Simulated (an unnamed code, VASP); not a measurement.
**Two plane-wave programs on V**

```
V
1.0
    -1.48257    1.48257    1.48257
     1.48257   -1.48257    1.48257
     1.48257    1.48257   -1.48257
V
1
Direct
  0.00000 0.00000 0.00000
```

Alike in both runs: task relaxation of cell and atoms; functional PBEsol; k mesh 20 × 20 × 20; occupations gaussian, width 0.1 eV; no spin polarisation.

```csv
,VASP,unnamed code
version,VASP 6.6.1,unnamed code
potentials or method,"VASP PAW PBE potentials, release 64 (V_sv)","scalar-relativistic, plane waves, PAW"
plane-wave cutoff (eV),600,420
valence electrons in the cell,13,13
```

```csv
,VASP,unnamed code,unnamed code less VASP
"gap on the k mesh at the Fermi level, each at its own relaxed structure (eV)",none,none,-
relaxed volume (Å³/atom),12.96,12.95,-0.010
relaxed cell length with the largest relative difference (Å),2.563,2.562,-0.0006
```

A gap of «none» marks a metal or a gap that the smearing closes.

Caveats: the PAW data sets were made with another functional, which shifts forces and pressure a little (VASP).

Time and hardware:

- unnamed code: 13 s of wall time on 1 thread (processor not recorded), started by `dft run input.yaml --threads 1 --pin off --max-ram 1331MiB --backend cpu --events-out ev --progress --plain --runs-dir out`.

Each run was timed once on a shared host, so it is rough. The unnamed code's time covers its whole relaxation, of 3 steps. The unnamed code was a development build. These times show the scale of the cost.
